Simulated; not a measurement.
Runs of the program on I. The structure is orthorhombic, space group Fmmm (No. 69). The conventional cell has a = 4.384 Å, b = 4.731 Å, c = 7.820 Å, α = 90.00°, β = 90.00°, γ = 90.00°. Around I (site symmetry mmm) lie 4 I at 3.23 Å.

```csv
task,level,potentials or basis,spin,cell,cutoff (eV),points for each segment of the path,gap on the mesh (eV),pressure (GPa),V0 of scaled cells (Å³/atom),relaxed volume (Å³/atom),B0 (GPa)
relaxation of cell and atoms,exchange-only PBE,built-in PAW,off,relaxed,420,-,-,0.0,-,69.55,-
relaxation of cell and atoms,rPW86-PBE+rVV10,built-in PAW,off,relaxed,420,-,none,0.0,-,39.37,-
band structure,BLYP,built-in PAW,off,as given,420,14,none,3.0,-,-,-
equation of state,r2SCAN,built-in PAW,off,as given,500,-,-,-,(a),-,27
relaxation of cell and atoms,LDA,built-in PAW,off,relaxed,420,-,-,0.0,-,35.14,-
equation of state,PBEsol,PseudoDojo PBEsol,off,as given,952,-,-,-,38.34,-,(b)
equation of state,PBEsol,built-in PAW,"SOC, no magnetisation",as given,420,-,-,-,39.12,-,28
relaxation of cell and atoms,RPBE+D4,built-in PAW,off,relaxed,420,-,-,0.0,-,35.19,-
```

Alike in all rows: k mesh 9 × 9 × 9; smearing fermi-dirac 0.05 eV.

Task: Estimate the missing entries.

Result: (a) 40.56; (b) 30.

Caveats: the PAW data sets come from PBE, with cores solved anew for the run's functional, which leaves a small shift of forces and pressure (some runs); the plane-wave basis is chosen anew once the cell has moved, so the energies of steps on either side of that aren't comparable (some runs); the cell was scaled at fixed shape and fractional positions, which overstates the stiffness of a crystal with free parameters, most of all of layers and chains (some runs); an odd number of electrons without spin polarisation forces a metal (some runs); a magnetic or distorted state may lie lower (some runs); the volume moved by over 15 % (some runs); pairwise dispersion overbinds metals, which lowers pressure and volume (some runs).

A k mesh can miss the band edges, and rows without SOC leave out spin-orbit coupling on I.

A gap of «none» marks a metal or a gap under the smearing width.

Runs at the PBE level aren't shown here.

Time and hardware: 8 timed runs behind this needed 2.8 to 56 s of wall time each (median 19 s), on 2 threads of AMD EPYC 7B13 (Zen 3). Of these: BLYP band structure, 2.8 s; LDA cell relaxation, 10 s; RPBE+D4 cell relaxation, 11 s; PBEsol equation of state, 22 s; r2SCAN equation of state, 29 s; PBEsol equation of state with spin-orbit coupling, 56 s. The times give a sense of scale, and aren't a controlled comparison. The hosts were shared, and the program was a development build.
